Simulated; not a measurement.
**Swapping elements in the structure of Ti**

Theory: DFT r2SCAN, scalar-relativistic, plane waves, PAW. (500 eV cutoff, 18×18×10 k-mesh, Gaussian smearing of 0.10 eV, no spin polarisation)

Starting point, cell and atoms relaxed:

```
Ti
1.0
     2.93580    0.00000    0.00000
    -1.46790    2.54247    0.00000
     0.00000    0.00000    4.63619
Ti
2
Direct
  0.33333 0.66667 0.25000
  0.66667 0.33333 0.75000
```

Each substitution replaces an element on all its sites; cell and atoms are then relaxed within the symmetry of the start. The crystals needn't be the stable forms of their compositions. Mesh and smearing follow each crystal's size and gap, and all runs are without spin polarisation.

Energies of formation count from the elements' standard states in the same functional (gases as molecules, bromine and mercury as crystals, carbon as graphite, phosphorus as black phosphorus), at zero temperature and without zero-point motion.

Spin-orbit coupling is left out, which matters for the bands and energies of heavy elements.

Question: Rank these by volume per atom, smallest first.
A. Hf (Ti→Hf)
B. Sn (Ti→Sn)
C. Ge (Ti→Ge)
D. Si (Ti→Si)
E. Ru (Ti→Ru)
F. Ti (the start)

Answer: E (13.49 Å³), D (13.73 Å³), F (17.30 Å³), C (18.79 Å³), A (22.36 Å³), B (26.98 Å³).

Question: Rank them by formation energy in this structure, most negative first. Some lie within 10 meV/atom of each other, which is a tie at this accuracy.
A. Hf (Ti→Hf)
B. Ti (the start)
C. Si (Ti→Si)
D. Ru (Ti→Ru)
E. Sn (Ti→Sn)
F. Ge (Ti→Ge)

Answer: A (-0.001 eV/atom), B (0.000 eV/atom), D (0.003 eV/atom), E (0.242 eV/atom), F (0.573 eV/atom), C (0.691 eV/atom).

Time and hardware: 12 of the runs behind this (inputs of 2 atoms) took 3 s to 2.2 min of wall time each (median 22 s), on 1 to 4 threads of Intel Xeon 6975P-C (Granite Rapids) or virtual AMD Turin (Zen 5), where recorded. Launch command of the longest: `dft run input.yaml --threads 1 --pin off --max-ram 2560MiB --backend cpu --events-out ev --progress --plain --runs-dir out`. Some hosts were shared, so the times are rough. The program was a development build.
